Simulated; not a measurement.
VO2:

```
V O
1.0
     6.01500   -1.84650    0.00000
     6.01500    1.84650    0.00000
    -1.78036    0.00000    6.16820
V O
4 8
Cartesian
  -0.0673 0.0000 4.3177
  10.3170 0.0000 1.8505
  1.8563 0.0000 1.6963
  8.3934 0.0000 4.4719
  2.0356 0.0000 3.8675
  8.2141 0.0000 2.3007
  0.0729 0.0000 2.4981
  10.1767 0.0000 3.6701
  1.6321 0.0000 0.0555
  8.6176 0.0000 6.1127
  3.8243 0.0000 1.6716
  6.4254 0.0000 4.4966
```

```yaml
Program: an electronic-structure code
Task: relaxation of cell and atoms
Functional: RPBE
Dispersion: D4
Potentials_or_basis: built-in PAW
Cutoff: "420 eV (not typed: the program's choice for these potentials)"
k_mesh: 8 × 8 × 5
Occupations: fermi-dirac, width 0.05 eV
Spin: collinear spin, ferromagnetic start
Starting_moments: "[2.0, 2.0, 2.0, 2.0, 0.0, 0.0, 0.0, 0.0, 0.0, 0.0, 0.0, 0.0] μB"
```

At the start: volume 11.42 Å³/atom.

Q: Where does the relaxation end?

A: It ends after 11 steps and the volume is 11.25 Å³/atom (-1.4 %); space group C2/m (No. 12, to 0.05 Å); moment 4.00 μB per cell.

Step by step:
| step | energy change (eV) | largest force (eV/Å) | volume (Å³) |
| --- | --- | --- | --- |
| 1 | 0.0000 | 3.1314 | 137.02 |
| 2 | -0.6726 | 1.7531 | 137.15 |
| 3 | -1.0067 | 0.4533 | 136.48 |
| 4 | -1.0287 | 1.1541 | 135.07 |
| 5 | -1.0952 | 0.0779 | 135.40 |
| 6 | -1.0985 | 0.0455 | 135.16 |
| 7 | -1.0988 | 0.0173 | 135.20 |
| 8 | -1.0991 | 0.0022 | 135.14 |
| 9 | -1.0926 | 0.0021 | 135.14 |
| 10 | -1.0930 | 0.0043 | 135.05 |
| 11 | -1.0927 | 0.0042 | 135.05 |

Final structure:
```xyz
12
Lattice="5.9629 -1.8451 -0.0450 5.9629 1.8451 -0.0450 -1.8111 0.0000 6.1510" Properties=species:S:1:pos:R:3 pbc="T T T"
V    -0.0782    0.0000    4.3108
V    10.1929    0.0000    1.7502
V     1.8365    0.0000    1.6936
V     8.2782    0.0000    4.3674
O     2.0073    0.0000    4.0243
O     8.1074    0.0000    2.0367
O     0.0416    0.0000    2.2574
O    10.0731    0.0000    3.8036
O     1.6318    0.0000    0.0209
O     8.4829    0.0000    6.0401
O     3.8259    0.0000    1.7988
O     6.2888    0.0000    4.2622
```

Caveat: the plane-wave basis is chosen anew once the cell has moved, so the energies of steps on either side of that aren't comparable; the pressure holds a Pulay correction of +0.6 GPa for the finite cutoff; the PAW data sets come from PBE, with cores solved anew for the run's functional, which leaves a small shift of forces and pressure.

The RPBE+D4 cell relaxation behind this (12 atoms in its input) took 6.8 min of wall time on 4 threads of Arm Neoverse V2, with a peak memory of 1.4 GiB. The command was `dft run input.yaml --threads 4 --pin off --max-ram 11264MiB --backend cpu --events-out ev --progress --plain --runs-dir out`. The host was shared with other jobs. The program was a development build.
